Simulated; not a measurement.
Runs of the program on Te2Mo. It takes space group P2_1/m (No. 11, monoclinic). The conventional cell has a = 6.330 Å, b = 3.469 Å, c = 13.860 Å, α = 90.00°, β = 93.92°, γ = 90.00°. Te (site symmetry m) is surrounded by 3 Mo at 2.79 to 2.81 Å. Te (site symmetry m) is surrounded by 3 Mo at 2.70 Å. Te (site symmetry m) has 3 Mo at 2.79 to 2.82 Å as nearest neighbours. Te (site symmetry m) is surrounded by 3 Mo at 2.70 to 2.71 Å. Mo (site symmetry m) is surrounded by 6 Te at 2.70 to 2.82 Å and 2 Mo at 2.89 Å. Around Mo (site symmetry m) lie 6 Te at 2.70 to 2.81 Å and 2 Mo at 2.90 Å.

```csv
task,level,cell,cutoff (eV),smearing,points for each segment of the path,gap on the mesh (eV),pressure (GPa),relaxed volume (Å³/atom),largest force (eV/Å)
single point,PBE,as given,420,gaussian 0.013 eV,-,none,2.5,-,0.15
single point,PBE,as given,420,gaussian 0.011 eV,-,none,2.5,-,0.15
relaxation of cell and atoms,RPBE,relaxed,420,fermi-dirac 0.05 eV,-,none,0.0,35.97,-
relaxation of cell and atoms,PBEsol,relaxed,420,fermi-dirac 0.05 eV,-,-,0.0,24.75,0.01
relaxation of cell and atoms,PBEsol+D4,relaxed,420,fermi-dirac 0.05 eV,-,none,0.0,23.56,-
band structure,RPBE,as given,420,fermi-dirac 0.05 eV,10,none,4.5,-,(b)
band structure,revPBE,as given,420,fermi-dirac 0.05 eV,10,none,(d),-,0.22
relaxation of cell and atoms,RPBE+D3(BJ),relaxed,420,fermi-dirac 0.05 eV,-,-,0.0,(c),0.01
band structure,r2SCAN,as given,500,fermi-dirac 0.05 eV,10,none,2.0,-,0.30
relaxation of cell and atoms,PBE,relaxed,420,fermi-dirac 0.05 eV,-,-,0.0,(a),-
single point,PBE,as given,420,gaussian 0.014 eV,-,none,2.5,-,0.15
relaxation of cell and atoms,BLYP+D3(BJ),relaxed,420,fermi-dirac 0.05 eV,-,-,0.0,24.45,0.01
```

Alike in all rows: potentials or basis built-in PAW; no spin polarisation; k mesh 4 × 8 × 2.

**Question.** Fill in the values left out.

**Answer.** (a) 29.11; (b) 0.24; (c) 18.85; (d) 3.9.

Caveats: the PAW data sets come from PBE, with cores solved anew for the run's functional, which leaves a small shift of forces and pressure (some runs); the plane-wave basis is chosen anew once the cell has moved, so the energies of steps on either side of that aren't comparable (some runs); the volume moved by over 15 % (some runs); spin-orbit coupling is left out, which moves the levels of the heavy elements (some runs); this functional lacks dispersion, which binds the layers, so the pressure and a relaxed spacing across them are unreliable, and here the layers came unbound (some runs); the volume moved by +42 % from the deposited cell, more than functionals usually miss (some runs); pairwise dispersion overbinds metals, which lowers pressure and volume (some runs).

A k mesh can miss the band edges, and the runs leave out spin-orbit coupling on Mo, Te.

A gap of «none» marks a metal or a gap under the smearing width.

Timing: 12 timed runs behind this (inputs of 12 atoms) took 27 s to 13 min of wall time each (median 2.5 min), on 4 threads of Intel Xeon at 2.5 GHz (Skylake/Cascade Lake). Among them: PBE single point (3 runs), 27 to 36 s each; revPBE band structure, 99 s; PBEsol cell relaxation, 2.7 min; r2SCAN band structure, 3.6 min; RPBE+D3(BJ) cell relaxation, 5.4 min; RPBE cell relaxation, 13 min. Launch command: `dft run input.yaml --threads 4 --pin off --max-ram 11264MiB --backend cpu --events-out ev --progress --plain --runs-dir out`. Each time covers all that its run computed. The hosts were shared, and the program was a development build.
